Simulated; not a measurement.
How much do the gradients of NaGaBP2H3O10 depend on the method?

Cell: a Materials Project structure (computed, not necessarily an observed phase), taken as it stands.

Space group C2/c (No. 15); a = 10.6011, b = 8.2378, c = 9.2101 Å, β = 116.46°.

| site | Wyckoff | site symmetry | x | y | z |
| --- | --- | --- | --- | --- | --- |
| Na | 4e | 2 | 0.5000 | 0.6303 | 0.2500 |
| Ga | 4c | -1 | 0.2500 | 0.7500 | 0.5000 |
| B | 4e | 2 | 0.5000 | 0.9670 | 0.7500 |
| H7 | 4d | -1 | 0.2500 | 0.2500 | 0.5000 |
| H9 | 8f | 1 | 0.5083 | 0.8119 | 0.5750 |
| P | 8f | 1 | 0.2266 | 0.0643 | 0.6796 |
| O17 | 8f | 1 | 0.1784 | 0.9050 | 0.3109 |
| O21 | 8f | 1 | 0.3917 | 0.0763 | 0.7526 |
| O25 | 8f | 1 | 0.4381 | 0.8666 | 0.6003 |
| O29 | 8f | 1 | 0.6663 | 0.6959 | 0.5442 |
| O33 | 8f | 1 | 0.1759 | 0.8925 | 0.6122 |

One atom of each set is listed; the run and its k-mesh use a cell of 36 atoms with edges of 6.71, 6.71, 9.21 Å.

First run. All values are calculated (DFT, PBE, plane waves and PAW, scalar-relativistic, 420 eV cutoff, Γ-centred 4×4×3 k-points, Fermi–Dirac smearing 0.02 eV), not measured.

| site | V_zz (10²¹ V/m²) | η |
| --- | --- | --- |
| Na | 0.22 | 0.74 |
| Ga | -3.38 | 0.48 |
| B | -0.13 | 0.60 |
| H7 | 0.46 | 0.66 |
| H9 | 3.59 | 0.13 |
| P | 2.96 | 0.41 |
| O17 | 9.97 | 0.50 |
| O21 | 12.24 | 0.47 |
| O25 | -14.23 | 0.60 |
| O29 | 9.32 | 0.66 |
| O33 | 10.00 | 0.57 |

Second run. The same atoms and settings, except that the functional is r2SCAN and the cutoff is 500 eV.

Task: What does the second run give?

Result: 

```
site    V_zz     η  change of V_zz
  Na    0.25  0.73           +0.03
  Ga   -3.48  0.48           -0.10
   B   -0.14  0.58           -0.01
  H7    0.33  0.96           -0.13
  H9    3.50  0.13           -0.09
   P    3.02  0.42           +0.06
 O17   10.04  0.48           +0.07
 O21   12.32  0.47           +0.08
 O25  -14.34  0.63           -0.11
 O29    9.53  0.64           +0.21
 O33   10.04  0.56           +0.04
```

The largest change of V_zz is on O29, from 9.32 to 9.53. In per cent, |V_zz| changes by +3 on Ga, -3 on H, +2 on P, 0 to +2 on O (all sites that start above 0.5). Where |V_zz| stays above 0.1, η moves most on H7, from 0.66 to 0.96.

For the second run: At this cell the r2SCAN pressure is -5 GPa, so with r2SCAN the cell would shrink if it were relaxed. The entry's cell may itself be off. The largest force is 0.4 eV/Å, so the atoms aren't at the calculated equilibrium and relaxing them would move these values.

Of two timed runs behind this (inputs of 36 atoms), the shorter took 46 s of wall time and the longer 81 s, on one thread of Intel Xeon 6975P-C (Granite Rapids). Launch command: `dft run input.yaml --threads 1 --pin off --max-ram 2560MiB --backend cpu --events-out ev --progress --plain --runs-dir out`. The hosts were shared, so the times are rough. The program was a development build.
